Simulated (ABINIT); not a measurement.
Crystal: CsBr.

```
CELL_PARAMETERS angstrom
4.32562 0.00000 0.00000
0.00000 4.32562 0.00000
0.00000 0.00000 4.32562
ATOMIC_POSITIONS crystal
Cs 0.00000 0.00000 0.00000
Br 0.50000 0.50000 0.50000
```

The cell comes from a database or a generator and needn't be the stable form of this composition.

Base run:

```yaml
Program: ABINIT 10.8.3 (patched build)
Functional: LDA
Potentials_or_basis: JTH PAW LDA v2.0
Cutoff: 707 eV
k_mesh: 6 × 6 × 6
Occupations: fermi-dirac, width 0.05 eV
Spin: no spin polarisation
```

Its results: band gap on the k mesh 4.01 eV, indirect (least direct gap 4.02 eV).

The run is repeated on the same cell with these changes: functional from LDA to TB-mBJ; cutoff from 707 eV to 844 eV; fine-grid cutoff from 1306.15 eV to 1442.2 eV. What comes out?

Band gap on the k mesh 6.50 eV, direct.

Caveats: spin-orbit coupling is left out, which moves the levels of the heavy elements; the constant c of TB-mBJ comes from the pseudo density here, which moves gaps by up to 0.3 eV between sets of potentials (some runs).

Wall time of the runs with 2 atoms in the input: LDA band structure, 17 s; TB-mBJ band structure, 2 min. They ran on 4 MPI ranks of Intel Xeon 6975P-C (Granite Rapids). The times give a sense of scale, and aren't a controlled comparison. The hosts were shared with other jobs.
